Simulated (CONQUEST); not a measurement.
Crystal: VIr.

```
Ir V
1.0
     2.76974    0.00000    0.00000
     0.00000    2.76974    0.00000
     0.00000    0.00000    3.65100
Ir V
1 1
Direct
  0.00000 0.00000 0.00000
  0.50000 0.50000 0.50000
```

* Program: CONQUEST 1.3
* Task: single point
* Functional: PBE
* Potentials or basis: PseudoDojo NC PBE, DZP, grid cutoff 150 Ha
* k mesh: 10 × 10 × 7
* Occupations: fermi-dirac, width 0.05 eV
* Spin: collinear spin, ferromagnetic start
* Starting moments: [0.6, 2.0] μB

On this cell: pressure 1.1 GPa; largest force under 0.003 eV/Å; net moment 0.00 μB per cell; band gap on the k mesh none (metal or under the smearing width).

The same run follows on a disturbed copy (atoms moved at random, drawn with an rms of 0.05 Å):

```
Ir V
1.0
     2.76974    0.00000    0.00000
     0.00000    2.76974    0.00000
     0.00000    0.00000    3.65100
Ir V
1 1
Direct
  0.00359 0.98252 0.00092
  0.49774 0.50917 0.51504
```

Problem. What changes?

Solution. The energy (extrapolated to zero smearing) moves by +13.7 meV/atom; pressure 2.0 GPa; largest force 0.629 eV/Å; net moment 0.00 μB per cell; band gap on the k mesh none (metal or under the smearing width).

Forces on the atoms (eV/Å):
```
Ir  -0.088  0.353  0.512
V    0.090 -0.358 -0.484
```

Stress tensor (GPa, compression positive):
```
 1.70 -0.05 -0.18
-0.05  1.45  0.90
-0.18  0.90  2.89
```

Caveats: the basis of atomic orbitals isn't converged, which shifts pressures, moduli and gaps.

Of two timed runs behind this (PBE single point), the shorter needed 9.8 min of wall time and the longer 12 min, on one thread of Intel Xeon at 2.6 GHz (Ice Lake). Launch command: `OMP_NUM_THREADS=1 Conquest`. The hosts were shared with other jobs.
